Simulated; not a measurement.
# MgO2 under changes of volume

One of the cells (9.382 Å³/atom); the others are scaled copies at fixed shape and fractional positions:

```
Mg O
1.0
     4.82861    0.00000    0.00000
     0.00000    4.82861    0.00000
     0.00000    0.00000    4.82861
Mg O
4 8
Cartesian
  0.0000 0.0000 0.0000
  2.4143 0.0000 2.4143
  2.4143 2.4143 0.0000
  0.0000 2.4143 2.4143
  2.8461 4.3968 0.4318
  4.3968 0.4318 2.8461
  0.4318 2.8461 4.3968
  1.9825 1.9825 1.9825
  2.8461 2.8461 2.8461
  4.3968 1.9825 0.4318
  0.4318 4.3968 1.9825
  1.9825 0.4318 4.3968
```

The cell is a database's computed one.

- Program: an electronic-structure code
- Functional: PBE
- Potentials or basis: all-electron LAPW, scalar-relativistic
- Cutoff: 597 eV (chosen from the basis error)
- Basis error allowed: 0.001 eV/atom
- k mesh: 6 × 6 × 6
- Occupations: fermi-dirac, width 0.05 eV
- Spin: no spin polarisation

| volume (Å³/atom) | energy over the lowest point (meV/atom) | pressure (GPa) | gap on the mesh (eV) | largest force (eV/Å) |
| --- | --- | --- | --- | --- |
| 8.819 | 44.51 | 16.8 | 4.35 | 0.338 |
| 9.007 | 27.25 | 12.7 | 4.22 | 0.187 |
| 9.194 | 14.58 | 9.0 | 4.10 | 0.047 |
| 9.382 | ? | ? | ? | ? |
| 9.569 | 1.33 | 2.5 | 3.87 | 0.207 |
| 9.757 | 0.00 | -0.2 | 3.76 | 0.322 |
| 9.945 | 1.75 | -2.7 | 3.66 | 0.429 |

What does the run at 9.382 Å³/atom give?

Energy over the lowest point 6.08 meV/atom; pressure 5.6 GPa; gap on the mesh 3.98 eV; largest force 0.084 eV/Å.

Worked out: A Birch-Murnaghan fit of order 3 (a polynomial in V^(-2/3)) to the other rows has its minimum at 9.74 Å³/atom with B0 = V·E''(V) = 138 GPa and B' = 4.1 at fixed shape and positions, which overstates the stiffness. It gives 6.07 meV/atom at 9.382 Å³/atom, against the run's 6.08, and -dE/dV = 5.6 GPa, against 5.6. A straight line through the other rows of the gap, of slope -5.75 eV per unit of ln V, gives 3.99 eV, against the run's 3.98.

Energies are extrapolated to zero smearing.

A mesh can miss the band edges.

Timing: 7 timed runs behind this (PBE single point; inputs of 12 atoms) took 9.8 to 12 s of wall time each (median 11 s), on 8 threads of Intel Xeon 6975P-C (Granite Rapids). Launch command: `dft run input.yaml --threads 8 --pin off --max-ram 24576MiB --backend cpu --events-out ev --progress --plain --runs-dir out`. The hosts were shared, so the times are rough. The program was a development build.
